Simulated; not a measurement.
Runs of the program on KFeN. It takes space group R3m (No. 160, trigonal). Conventional cell: a = 3.082 Å, b = 3.082 Å, c = 16.531 Å, α = 90.00°, β = 90.00°, γ = 120.00°. Around Fe (site symmetry 3m) lie 3 N at 1.83 Å. K (site symmetry 3m) is surrounded by 4 N at 2.85 to 3.28 Å and 6 K at 3.08 Å and 3 Fe at 3.19 Å. N (site symmetry 3m) is surrounded by 3 Fe at 1.83 Å. The cell comes from a database or a generator and needn't be the stable form of this composition.

```tsv
U	gap on the mesh (eV)	pressure (GPa)	moment (μB)	largest force (eV/Å)
Fe d U = 8 eV	none	31.1	3.86	1.38
Fe d U = 5 eV	none	20.6	3.25	(d)
Fe d U = 4 eV	none	(b)	(c)	1.01
Fe d U = 6 eV	none	24.9	3.55	1.16
Fe d U = 3 eV	none	15.5	2.89	0.93
Fe d U = 2 eV	none	14.5	(a)	0.85
```

Alike in all rows: task band structure; level PBE+U; potentials or basis built-in PAW; spin collinear, ferromagnetic start; cell as given; k mesh 10 × 10 × 10; cutoff (eV) 420; smearing fermi-dirac 0.05 eV.

Task: Estimate the missing entries.

Result: (a) 2.87; (b) 17.6; (c) 3.04; (d) 1.06.

Caveats: the magnetic or orbital state may not be the lowest; a cell with one magnetic atom can't hold antiferromagnetic order, which such compounds often take; forces of over 1 eV/Å show positions far from the minimum, so gaps and moduli don't describe the material at rest (some runs); the pressure on the cell as given is tens of GPa (some runs).

A gap of «none» marks a metal or a gap under the smearing width.

Time and hardware: 6 timed runs behind this (PBE+U band structure; inputs of 3 atoms) took 21 s to 3.2 min of wall time each (median 1.8 min), on 2 threads of Intel Xeon Platinum 8375C (Ice Lake). Launch command: `dft run input.yaml --threads 2 --pin off --max-ram 5632MiB --backend cpu --events-out ev --progress --plain --runs-dir out`. The hosts were shared, and the program was a development build.
